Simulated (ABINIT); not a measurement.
## TaRu in ABINIT: the effect of functional

Crystal: TaRu.

```
Ta Ru
1.0
     3.18700    0.00000    0.00000
     0.00000    3.18700    0.00000
     0.00000    0.00000    3.18700
Ta Ru
1 1
Direct
  0.50000 0.50000 0.50000
  0.00000 0.00000 0.00000
```

Alike in all runs:

| Property | Result |
| --- | --- |
| Program | ABINIT 10.8.3 (patched build) |
| Task | band structure |
| Potentials or basis | JTH PAW PBE v2.0 |
| Cutoff | 626 eV |
| k mesh | 8 × 8 × 8 |
| Occupations | fermi-dirac, width 0.05 eV |
| Spin | no spin polarisation |

```tsv
functional	pressure (GPa)
LDA	?
PBEsol	-10.7
BLYP	6.3
AM05	-11.9
r2SCAN	-6.9
SCAN	-11.9
```

Problem. What does the run with functional LDA give?

Solution. Pressure -15.5 GPa.

Caveats: the PAW data sets were made with another functional, which shifts forces and pressure a little.

Time and hardware: 6 timed runs behind this (inputs of 2 atoms) needed 56 s to 3.6 min of wall time each (median 68 s), on one thread of Arm Neoverse V1. The hosts were shared, so the times are rough.
